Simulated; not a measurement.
NbP2: the change of energy change and pressure with displacement

All results are calculated. One atom of a crystal moved along a line, all else fixed, by plane-wave density functional theory with PAW datasets, free energies less that of the undisturbed cell, pressure positive in compression; scalar-relativistic.

The cell before atoms are moved (space group C2/m, No. 12):
```
NbP2
1.0
      4.4454    -1.6417     0.0063
      4.4454     1.6417     0.0063
     -3.6741     0.0000     6.6151
Nb P
2 4
Direct
  0.84040 0.84040 0.79960
  0.15960 0.15960 0.20040
  0.59690 0.59690 0.89980
  0.40310 0.40310 0.10020
  0.13390 0.13390 0.52600
  0.86610 0.86610 0.47400
```

Settings of every row: functional PBE; dispersion none; spin none; wave cutoff 420 eV; k mesh 16x16x8; occupations gaussian; smearing width 0.15 eV; k shift 0x0x0; start relaxed; moved atom 3; direction 0, 0, 1 Cartesian unit vector.

Limits: the cell comes from a prototype or a list of computed structures and needn't be the stable phase.

```
row  displacement (Å)  energy change (eV a cell)  pressure (GPa)  force along direction (eV/Å summed over the moved atoms)
  1              -0.1                     0.0395          -0.442                                                    0.7611
  2           -0.0667                      0.018          -0.322                                                    0.5258
  3           -0.0333                          ?               ?                                                         ?
  4                 0                          0          -0.002                                                    0.0018
  5            0.0667                     0.0194           0.438                                                   -0.5957
  6               0.1                     0.0446           0.706                                                   -0.9227
```

Question: what energy change and pressure should row 3 give?

Worked fit of energy change. Take t = displacement, in Å. The shown rows have t = -0.1, -0.0667, 0, 0.0667, 0.1. Least squares give energy change = 0 + 0.0209 × t + 4.205 × t² eV a cell; a straight line predicts inner rows, each left out in turn, worse (root mean square 0.019 against 0.00091 eV a cell). The rows lie off it by -0.0005, 0.0007, 0.0000, -0.0007, 0.0005 (root mean square 0.00054 eV a cell). The withheld row has t = -0.0333, so the fit gives 0 + 0.0209 × (-0.0333) + 4.205 × (-0.0333)² = 0.0040 eV a cell.

The calculation gave 0.0046 eV a cell. The fit lies 0.0006 eV a cell (13 % of the value, 1.3 % of the column's range) below it; its largest miss of a shown row is 0.0007 eV a cell.

Worked fit of pressure. Take t = displacement, in Å. The shown rows have t = -0.1, -0.0667, 0, 0.0667, 0.1. Least squares give pressure = −0.0018 + 5.727 × t + 13.39 × t² GPa; a straight line predicts inner rows, each left out in turn, worse (root mean square 0.06 against 0.0026 GPa). The rows lie off it by -0.001, 0.002, 0.000, -0.002, 0.001. The withheld row has t = -0.0333, so the fit gives −0.0018 + 5.727 × (-0.0333) + 13.39 × (-0.0333)² = -0.178 GPa.

The calculation gave -0.176 GPa. The fit lies 0.002 GPa (1.1 % of the value, 0.17 % of the column's range) below it; its largest miss of a shown row is 0.002 GPa.

The other values of row 3: force along direction 0.2724 eV/Å summed over the moved atoms.
